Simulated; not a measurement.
YIn3: all-electron results

```yaml
crystal:
  lattice:
    - [4.62564, 0.00000, 0.00000]
    - [0.00000, 4.62564, 0.00000]
    - [0.00000, 0.00000, 4.62564]
  atoms:
    - { symbol: Y, position: [0.00000, 0.00000, 0.00000] }
    - { symbol: In, position: [0.00000, 0.50000, 0.50000] }
    - { symbol: In, position: [0.50000, 0.50000, 0.00000] }
    - { symbol: In, position: [0.50000, 0.00000, 0.50000] }
```

Atom numbers follow the list: Y1, In2, In3, In4.

The cell is the one relaxed in the Materials Project (mp-20131), not relaxed further here; entries there can be hypothetical.

Spin–orbit coupling is left out, though it moves levels of the heavy atoms by tenths of an eV or more.

All numbers are computed: DFT, r2SCAN, all-electron LAPW, scalar-relativistic; DFT, r2SCAN, PAW with the program's default frozen-core files, scalar-relativistic.

For LAPW: a Γ-centred 8×8×8 k mesh, Fermi–Dirac smearing of 0.05 eV, basis error target 1 meV/atom, no spin polarisation. PAW takes a cutoff of 500 eV at this cell (files made with PBE, cores remade for this functional). The runs share mesh, smearing and spin set-up. Values come from LAPW unless marked.

| Quantity | Value |
| --- | --- |
| Pressure at this cell | -0.34 GPa |
| Band gap | none: bands cross the Fermi level, a metal |
| Density of states at the Fermi level (0.2 eV bin) | 1.58 states/eV per cell |
| Löwdin charges (with 0.05 e of the cell spilling out of the atomic basis, so their sizes and signs hang on that basis) | Y1 0.44, In2 -0.13 e |
| Bader charges (from the PAW run) | Y1 +1.47, In2 -0.49 e |
| Volume per atom | 24.74 Å³ |

Of two timed runs behind this (inputs of 4 atoms), the shorter took 33 s of wall time and the longer 52 s, on one thread (processor not recorded). The program was a development build.
